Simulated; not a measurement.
Calculated with an electronic-structure code: K₂OsBr₆, settings compared

input.yaml:

```yaml
crystal:
  lattice:
    - [0.0, 5.199717, 5.199717]
    - [5.199717, 0.0, 5.199717]
    - [5.199717, 5.199717, 0.0]
  atoms:
    - { symbol: K, position: [0.25, 0.25, 0.25] }
    - { symbol: K, position: [0.75, 0.75, 0.75] }
    - { symbol: Os, position: [0.0, 0.0, 0.0] }
    - { symbol: Br, position: [0.756, 0.244, 0.244] }
    - { symbol: Br, position: [0.244, 0.756, 0.244] }
    - { symbol: Br, position: [0.244, 0.756, 0.756] }
    - { symbol: Br, position: [0.756, 0.244, 0.756] }
    - { symbol: Br, position: [0.244, 0.244, 0.756] }
    - { symbol: Br, position: [0.756, 0.756, 0.244] }
  symmetry: { tolerance: 0.0003 }
kpoints:
  mp_grid: { grid: [3, 3, 3], shift: [0, 0, 0] }
magnetization:
  spin_polarized: false
scf:
  occupations: { method: gaussian, width: 0.2952 }
hamiltonian:
  pseudopotentials: { kind: paw }
  xc: r2scan
basis:
  ecutwfc: 500
output:
  forces: true
  stress: true
  eigenvalues: true
```

Launch command:

```bash
dft run input.yaml --threads 1 --pin off --max-ram 2560MiB --backend cpu --events-out ev --progress --plain --runs-dir out
```

Origin of the cell: a database entry, scaled a little.

Output of this run (shortened):

```
Pseudopotentials: kind: paw
Pseudopotential: K, paw, valence charge 9, recommended cutoff 500 eV (meta_gga), K.paw
Pseudopotential: Os, paw, valence charge 16, recommended cutoff 500 eV (meta_gga), Os.paw
Pseudopotential: Br, paw, valence charge 7, recommended cutoff 500 eV (meta_gga), Br.paw
Functional definition: r2SCAN
  exchange = r2scan_x(k0 = k0, k1 = k1, a1 = a1)
  correlation = r2scan_c
Crystal: 9 atoms, lattice volume = 281.170 Å³
Basis set: ecut = 500 eV, 7119 PW (Γ), exchange–correlation on 216×216×216 points (64 copies of the dense FFT grid, shifted against one another)
Bands: 47, of which v1, the nominal top of the filled ones, is band 38 counted from 1 (37 counted from 0)
Symmetry: 48 space group operations
[… 11 lines left out …]
Initial density: superposition of atomic densities (neutral atoms: chi_scale 0, normalization atom), corrected by the library's trained network
Functional: x = r2scan, c = r2scan; τ floored in thin density (d = 2e-4 eV/Å³)
SCF iter   1: F=—  HF=-31248.827507 eV  Δρ=3.38e-3  dr2=2.52e-2  dr2_τ=8.43e-2
SCF iter   2: F=—  HF=-31248.909399 eV  Δρ=1.31e-3  dr2=5.78e-3  dr2_τ=5.36e-4  defer=1
SCF iter   3: F=—  HF=-31248.909752 eV  Δρ=5.73e-4  dr2=3.22e-3  dr2_τ=1.02e-4  defer=1
SCF iter   4: F=—  HF=-31248.909436 eV  Δρ=4.04e-4  dr2=1.04e-3  dr2_τ=1.32e-5  defer=1
SCF iter   5: F=—  HF=-31248.909345 eV  Δρ=2.61e-4  dr2=5.52e-4  dr2_τ=5.90e-6  defer=1
SCF iter   6: F=—  HF=-31248.909271 eV  Δρ=8.87e-5  dr2=4.20e-5  dr2_τ=6.57e-7  defer=1
SCF iter   7: F=—  HF=-31248.909192 eV  Δρ=1.42e-5  dr2=3.76e-7  dr2_τ=1.05e-7  defer=1
SCF iter   8: F=-31248.909193 eV  HF=-31248.909193 eV  Δρ=2.56e-6  dr2=3.35e-8  dr2_τ=5.92e-9
SCF 1 converged in 8 iterations: F = -31248.909193 eV  dr2 = 3.35e-8
SCF converged after 8 iterations
Free energy (F): -31248.909193 eV
Harris-Foulkes:  -31248.909193 eV  (|F-HF|=2.15e-8)
Internal energy: -31248.563449 eV  (E = F + TS)
E sigma→0 (E₀):  -31248.736321 eV
Entropy (-TS):   -0.345744 eV (-38.416 meV/atom)
Fermi energy:    3.597559 eV
--- Per-component energies (eV) ---
  E_band       = -745.751439
  E_kinetic    = 1870.095545
  E_local      = -5123.142468  (includes V_loc(G=0)·N_el)
  E_nonlocal   = 441.784970
  E_hartree    = 1844.173956
  E_xc         = -2020.738309
  E_vxc        = -1367.406371  (∫ρ·V_xc dr)
  E_paw        = -24235.982278  (= ΣΔE_a)
  E_vpaw       = -330.697600  (= ΣTr[D̂ρ^β])
  E_aug_tail   = -0.000158  (compensation charges beyond the density's cutoff)
  E_vtau       = 75.256005  (kinetic-family band-sum trace: ∫τ·v_τ [+ j·A + Jᵃ·Aᵃ] dr)
  E_ewald      = -4023.028161
  E_core_change = -1.726545  (= ΣΔE_core)
  E_smearing   = -0.345744  (= −TS)
  Σ components = -31248.909193   (vs F -31248.909193, Δ=0.00e0)
--- Forces (eV/Å), atoms counted from 1 ---
  atom   1  K     -0.000000     0.000000    -0.000000
[… 3 lines left out …]
  atom   5  Br     0.000000    -0.621706    -0.000000
  atom   6  Br     0.621706     0.000000     0.000000
  atom   7  Br    -0.000000     0.621706    -0.000000
  atom   8  Br     0.000000    -0.000000    -0.621706
  atom   9  Br     0.000000     0.000000     0.621706
  max |Σ_I F_I| component: 4.44e-16 eV/Å
--- Stress (GPa, compression-positive) ---
       -1.887989       0.000000       0.000000
       -0.000000      -1.887989       0.000000
        0.000000       0.000000      -1.887989
  P = ⅓ Tr σ = -1.8880 GPa (-18.880 kbar)
```

The same input was run again with these changes:

1. `scf.eigensolver.kind` default → davidson; `basis.precision` default → f64
2. `hamiltonian.pseudopotentials` { kind: paw } → { kind: nc }; `accuracy` default → low; `total_charge` default → 1
3. `scf.mixing.preconditioner` default → resta; `magnetization` { spin_polarized: false } → { spin_polarized: true } (starts: ferro); typed moments: K1 1, K2 2, Os3 2, Br4 1, Br5 2, Br6 3, Br7 1, Br8 3, Br9 3
4. `kpoints.mp_grid.grid` [3, 3, 3] → [3, 2, 4]; `scf.max_iter` default → 80

```csv
run,end,SCF iterations,P (GPa),max force component (eV/Å),moment (μB),ΔE(σ→0) (meV/atom)
base,converged,8,-1.89,0.622,–,0
1,converged,8,-1.89,0.622,–,0.00
2,converged,12,–,0.816,–,–
3,converged,14,-1.56,0.600,2.00,-46.17
4,converged,9,-1.88,0.631,–,0.38
```

Energies are compared only where functional, datasets, charge and starting cell are the same.

Not properties of the system: run 2 (too coarse or loose: `accuracy` = low).

Caveats of the base run: no moments, though an odd count or open d shells may carry them; no spin-orbit coupling, though heavy elements are present; the k mesh is coarse if the cell is a metal; wide smearing.

Run 2: charged cell with a uniform background, whose pressure depends on convention; the cutoff lies below the datasets' advice.
Run 3: one start, so the magnetic state may not be the lowest; typed moments were cut to what the open shells hold.
Run 4: the k mesh keeps only part of the crystal's symmetry.

The base run took 7.2 s of wall time on 1 CPU thread(s) of a shared host, from the program's own first density.
